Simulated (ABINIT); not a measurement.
# TiNi (Pm-3m) in ABINIT: reference runs

How does TiNi come out in PBE? The cell is run as given.

All numbers are computed with ABINIT 10.8.3 (patched build); they aren't measurements. Logs are shortened: lines on timing, memory, paths and dates and some standing lists are left out, and cuts for length are marked. The log counts tension as positive stress, the text compression.

## (1) Starting point

It takes space group Pm-3m (No. 221, cubic). Conventional cell: a = 2.988 Å, b = 2.988 Å, c = 2.988 Å, α = 90.00°, β = 90.00°, γ = 90.00°. Ni (site symmetry m-3m) has 8 Ti at 2.59 Å as nearest neighbours. Ti (site symmetry m-3m) is surrounded by 8 Ni at 2.59 Å.

The cell comes from a database or a generator and needn't be the stable form of this composition.

## (2) Single point, PBE, collinear spin, ferromagnetic start

Input file run.abi:

```
# Pseudopotentials
pp_dirpath "./"
pseudos "Ni.GGA_PBE-JTH.xml, Ti.GGA_PBE-JTH.xml"

# Structure
structure "poscar:POSCAR"
natom 2

# Plane-wave basis
ecut 816.341587 eV
pawecutdg 52.0

# k points
kptopt 1
ngkpt 9 9 9
nshiftk 1
shiftk 0.0 0.0 0.0

# Exchange and correlation
ixc 11

# Bands and occupations
nband 20
occopt 3
tsmear 0.00183747

# Spin
nsppol 2
spinat
     0.0000000000     0.0000000000     1.0000000000
     0.0000000000     0.0000000000     1.0000000000

# SCF cycle
nstep 100
tolvrs 1.0e-9

# Output
iomode 3
prtwf 0
prtden 0
prteig 0
prtebands 0
enunit 1
```

Input file POSCAR:

```
TiNi
1.0
    2.9880661300      0.0000000000      0.0000000000
    0.0000000000      2.9880661300      0.0000000000
    0.0000000000      0.0000000000      2.9880661300
Ni Ti
1 1
Direct
    0.0000000000      0.0000000000      0.0000000000  Ni
    0.5000000000      0.5000000000      0.5000000000  Ti
```

Potentials or basis: JTH PAW PBE v2.0.

Command:

```
> abinit run.abi > log 2>&1
```

run.abo:

```text
.Version 10.8.3 of ABINIT
 Symmetries : space group Pm -3 m (#221); Bravais cP (primitive cubic)
================================================================================
 Values of the parameters that define the memory need of the present run
     intxc =       0    ionmov =       0      iscf =      17    lmnmax =      18
     lnmax =       6     mgfft =      30  mpssoang =       3    mqgrid =    3001
     natom =       2  nloc_mem =       2    nspden =       2   nspinor =       1
    nsppol =       2      nsym =      48    n1xccc =       1    ntypat =       2
    occopt =       3   xclevel =       2
       mpw =        1426          nfft =       27000          nkpt =          35
 PAW method is used; the additional fine FFT grid is defined by:
   mgfftf=        40    nfftf =     64000
================================================================================
================================================================================

--------------------------------------------------------------------------------
------------- Echo of variables that govern the present computation ------------
--------------------------------------------------------------------------------
 -outvars: echo values of preprocessed input variables --------
            acell      1.0000000000E+00  1.0000000000E+00  1.0000000000E+00 Bohr
              amu      5.86900000E+01  4.78800000E+01
             ecut      3.00000000E+01 Hartree
           enunit           1
              ixc          11
         kptrlatt        9    0    0      0    9    0      0    0    9
          kptrlen      5.08196397E+01
            natom           2
            nband          20
            ngfft          30      30      30
          ngfftdg          40      40      40
             nkpt          35
           nspden           2
           nsppol           2
            nstep         100
             nsym          48
           ntypat           2
           occopt           3
        pawecutdg      5.20000000E+01 Hartree
         pawxcdev           0
           prtden           0
        prtebands           0
           prteig           0
            prtwf           0
            rprim      5.6466266318E+00  0.0000000000E+00  0.0000000000E+00
                       0.0000000000E+00  5.6466266318E+00  0.0000000000E+00
                       0.0000000000E+00  0.0000000000E+00  5.6466266318E+00
          spgroup         221
           spinat      0.0000000000E+00  0.0000000000E+00  1.0000000000E+00
                       0.0000000000E+00  0.0000000000E+00  1.0000000000E+00
           tolvrs      1.00000000E-09
           tsmear      1.83747000E-03 Hartree
            typat      1  2
           useylm           1
           xangst      0.0000000000E+00  0.0000000000E+00  0.0000000000E+00
                       1.4940330650E+00  1.4940330650E+00  1.4940330650E+00
[... 158 lines left out ...]
    1      0.00000000000000     0.00000000000000     0.00000000000000
    2      1.49403306500000     1.49403306500000     1.49403306500000

 cartesian forces (hartree/bohr) at end:
    1     -0.00000000000000    -0.00000000000000    -0.00000000000000
    2     -0.00000000000000    -0.00000000000000    -0.00000000000000
 frms,max,avg= 0.0000000E+00 0.0000000E+00   0.000E+00  0.000E+00  0.000E+00 h/b

 cartesian forces (eV/Angstrom) at end:
    1     -0.00000000000000    -0.00000000000000    -0.00000000000000
    2     -0.00000000000000    -0.00000000000000    -0.00000000000000
 frms,max,avg= 0.0000000E+00 0.0000000E+00   0.000E+00  0.000E+00  0.000E+00 e/A
 length scales=  1.000000000000  1.000000000000  1.000000000000 bohr
              =  0.529177210544  0.529177210544  0.529177210544 angstroms
 Fermi (or HOMO) energy (eV) =  10.11214   Average Vxc (eV)= -12.20068
 Eigenvalues (   eV  ) for nkpt=  35  k points, SPIN UP:
 kpt#   1, nband= 20, wtk=  0.00137, kpt=  0.0000  0.0000  0.0000 (reduced coord)
 -93.49237  -53.87090  -53.87090  -53.87090  -47.03092  -23.14038  -23.14038  -23.14038
   2.21659    6.17509    6.17509    8.09367    8.09367    8.09367   10.55341   10.55341
  12.70728   12.70728   12.70728   18.76385
 prteigrs : prtvol=0 or 1, do not print more k-points.

 Eigenvalues (   eV  ) for nkpt=  35  k points, SPIN DOWN:
 kpt#   1, nband= 20, wtk=  0.00137, kpt=  0.0000  0.0000  0.0000 (reduced coord)
 -93.49235  -53.87088  -53.87088  -53.87088  -47.03089  -23.14035  -23.14035  -23.14035
   2.21660    6.17511    6.17511    8.09368    8.09368    8.09368   10.55345   10.55345
  12.70731   12.70731   12.70731   18.76386
 prteigrs : prtvol=0 or 1, do not print more k-points.

--- !EnergyTerms
iteration_state     : {dtset: 1, }
comment             : Components of total free energy in Hartree
kinetic             :  3.66897891351086E+01
hartree             :  5.71519596282525E+01
xc                  : -9.93369907467413E+00
Ewald energy        : -1.48255911770368E+02
psp_core            :  7.91290444060563E+00
local_psp           : -1.67071553447079E+02
PAW spherical_terms : -6.02857746728933E+00
internal            : -2.29535088555444E+02
'-kT*entropy'       : -1.07944773938894E-03
total_energy        : -2.29536168003183E+02
total_energy_eV     : -6.24599732495700E+03
...

--- !EnergyTermsDC
iteration_state     : {dtset: 1, }
comment             : '"Double-counting" decomposition of free energy'
band_energy         : -2.34594033768204E+01
Ewald energy        : -1.48255911770368E+02
psp_core            :  7.91290444060563E+00
xc_dc               : -5.47595197957406E+01
PAW spherical_terms : -1.09731452384832E+01
internal            : -2.29535075740807E+02
'-kT*entropy'       : -1.07944773938894E-03
total_energy_dc     : -2.29536155188546E+02
total_energy_dc_eV  : -6.24599697625297E+03
...

--- !EnergyTermsWithPAWCore
iteration_state     : {dtset: 1, }
comment             : 'Components of total free energy, including PAW core contributions'
Total energy        : -2.37462375110315E+03
Total energy DC     : -2.37462373828851E+03
Total energy (eV)   : -6.46168040801481E+04
Total energy DC (eV): -6.46168037314441E+04
...

 Cartesian components of stress tensor (hartree/bohr^3)
  sigma(1 1)=  5.13668643E-05  sigma(3 2)=  0.00000000E+00
  sigma(2 2)=  5.13668643E-05  sigma(3 1)=  0.00000000E+00
  sigma(3 3)=  5.13668643E-05  sigma(2 1)=  0.00000000E+00

-Cartesian components of stress tensor (GPa)         [Pressure= -1.5113E+00 GPa]
- sigma(1 1)=  1.51126533E+00  sigma(3 2)=  0.00000000E+00
- sigma(2 2)=  1.51126533E+00  sigma(3 1)=  0.00000000E+00
- sigma(3 3)=  1.51126533E+00  sigma(2 1)=  0.00000000E+00

== END DATASET(S) ==============================================================
================================================================================

 -outvars: echo values of variables after computation  --------
            acell      1.0000000000E+00  1.0000000000E+00  1.0000000000E+00 Bohr
           etotal     -2.2953615519E+02
            fcart     -0.0000000000E+00 -0.0000000000E+00 -0.0000000000E+00
                      -0.0000000000E+00 -0.0000000000E+00 -0.0000000000E+00
            rprim      5.6466266318E+00  0.0000000000E+00  0.0000000000E+00
                       0.0000000000E+00  5.6466266318E+00  0.0000000000E+00
                       0.0000000000E+00  0.0000000000E+00  5.6466266318E+00
           strten      5.1366864344E-05  5.1366864344E-05  5.1366864344E-05
                       0.0000000000E+00  0.0000000000E+00  0.0000000000E+00
           xangst      0.0000000000E+00  0.0000000000E+00  0.0000000000E+00
                       1.4940330650E+00  1.4940330650E+00  1.4940330650E+00
             xred      0.0000000000E+00  0.0000000000E+00  0.0000000000E+00
                       5.0000000000E-01  5.0000000000E-01  5.0000000000E-01
 Calculation completed.
```

Wall time 1.9 min (1 thread of Arm Neoverse V2, shared host); peak memory 0.17 GiB.

What came out:

- Free energy: -6245.9970 eV
- Band gap on the k mesh: none (metal or under the smearing width)
- Net moment: 0.00 μB per cell
- Valence electrons inside the program's atomic spheres: Ni 15.87; Ti 10.20

Caveat: the cutoff is too short for stress, so the log's stress isn't used; small starting moments can end in a higher magnetic state in this program.
